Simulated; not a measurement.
Comparing structures of BaF2

All numbers below come from DFT PBE, scalar-relativistic, plane waves, PAW. Settings: cutoff 420 eV, Γ-centred meshes no coarser than 0.19 Å⁻¹ for metals and 0.3 Å⁻¹ for insulators (2π included), Gaussian smearing.

These are static lattice energies at zero pressure. Larger cells and other orderings weren't all tried, so the list isn't exhaustive.   Against the elements the lowest lies at -3.89 eV/atom.

5 of the 6 relaxed structures, chosen for unlike contacts. Contacts of a pair count up to 1.25 times its shortest distance.

| cell | type or group | contacts | shortest Ba–F (Å) | V (Å³/atom) | gap on mesh (eV) |
| --- | --- | --- | --- | --- | --- |
| A | P6/mmm | Ba: 2 Ba + 12 F; F: 6 Ba | 2.93 | 16.77 | 3.49 |
| B | cotunnite | Ba: 12 Ba + 9 F; F: 4.5 Ba | 2.63 | 18.57 | 6.96 |
| C | Ni2In | Ba: 12 Ba + 11 F; F: 5.5 Ba | 2.55 | 17.67 | 6.04 |
| D | fluorite | Ba: 12 Ba + 8 F; F: 4 Ba | 2.70 | 20.29 | 6.75 |
| E | cuprite | Ba: 14 Ba + 4 F; F: 2 Ba | 2.46 | 30.62 | 5.26 |

Ewald sums with the formal charges Ba +2, F -1 on these cells give, over the lowest: D 0.00, B 0.07, C 0.19, E 0.28, A 0.78 eV/atom.

**Question.** Does density functional theory give the same order, and if not, why?

**Answer.** It gives D (fluorite) 0, B (cotunnite) 41, C (Ni2In) 137, E (cuprite) 290, A (P6/mmm) 536 meV/atom. Both put D first.

**Question.** With H = E + PV at fixed volumes, which structure takes over first under pressure?

**Answer.** Enthalpies over D in meV/atom, with 1 GPa Å³ = 6.24 meV:

```csv
P (GPa),B,C,E,A
0,41,137,290,536
2,20,104,419,492
7,-34,22,741,382
```

B (cotunnite) crosses zero first, at 41 / (6.24 × 1.73) = 3.8 GPa. This holds only while the pressure stays small beside the bulk moduli; compression, and phases that weren't computed, would shift it.

Run times: 14 of the runs behind this took 1.3 s to 4.1 min of wall time each (median 12 s), on 1 to 4 threads of various Arm Neoverse and Intel Xeon processors (where recorded). Of these: PBE cell relaxation (11 runs), 1.3 s to 4.1 min each on 1 to 4 threads; PBE relaxation (2 atoms), 25 s on one thread. Launch command of the longest: `dft run input.yaml --threads 1 --pin off --max-ram 2560MiB --backend cpu --events-out ev --progress --plain --runs-dir out`. This isn't a like-for-like benchmark. Some hosts were shared, and the program was a development build.
